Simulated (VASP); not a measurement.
Wanted: the native input for a VASP 6.6.1 run.

| Item | Value |
| --- | --- |
| Task | single point |
| Functional | PBE |
| Potentials or basis | VASP PAW PBE potentials, release 64 (O, Sr_sv, Hf_pv) |
| Cutoff | 520 eV |
| k mesh | 4 × 4 × 4 |
| Occupations | fermi-dirac, width 0.1 eV |
| Spin | no spin polarisation |
| Dipole correction | no |
| Further INCAR settings | ALGO = Normal; EDIFF = 1e-07; NBANDS = 27 |

The structure of SrHfO3 lies in POSCAR:

```
SrHfO3
1.0
    4.1507723737      0.0000000000      0.0000000000
    0.0000000000      4.1507723737      0.0000000000
    0.0000000000      0.0000000000      4.1507723737
O Sr Hf
3 1 1
Direct
    0.5000000000      0.0000000000      0.0000000000
    0.0000000000      0.5000000000      0.0000000000
    0.0000000000      0.0000000000      0.5000000000
    0.5000000000      0.5000000000      0.5000000000
    0.0000000000      0.0000000000      0.0000000000
```

One way to write it, as run:

INCAR

```
PREC = Accurate ; ENCUT = 520
EDIFF = 1E-7 ; ISMEAR = -1
SIGMA = 0.1 ; LREAL = False
LASPH = True ; NELM = 100
ALGO = Normal ; ISIF = 2
LWAVE = False ; LCHARG = False
GGA = PE ; NBANDS = 27
```

KPOINTS

```
regular mesh
0
Gamma
  4 4 4
```

Potentials or basis: VASP PAW PBE potentials, release 64 (O, Sr_sv, Hf_pv).

Command:

```bash
$ cat potpaw_PBE.64/O/POTCAR potpaw_PBE.64/Sr_sv/POTCAR potpaw_PBE.64/Hf_pv/POTCAR > POTCAR
$ mpirun -np 1 vasp_std > vasp.out
```

Results of the run:

```
Pressure               : -1.4 GPa
Band gap on the k mesh : 3.72 eV, indirect (least direct gap 4.05 eV)
```

Caveat: spin-orbit coupling is left out, which moves the levels of the heavy elements.

Wall time 10 s on 1 thread of Intel(R) Xeon(R) 6975P-C (Granite Rapids), on a shared host, peak memory 0.18 GiB.
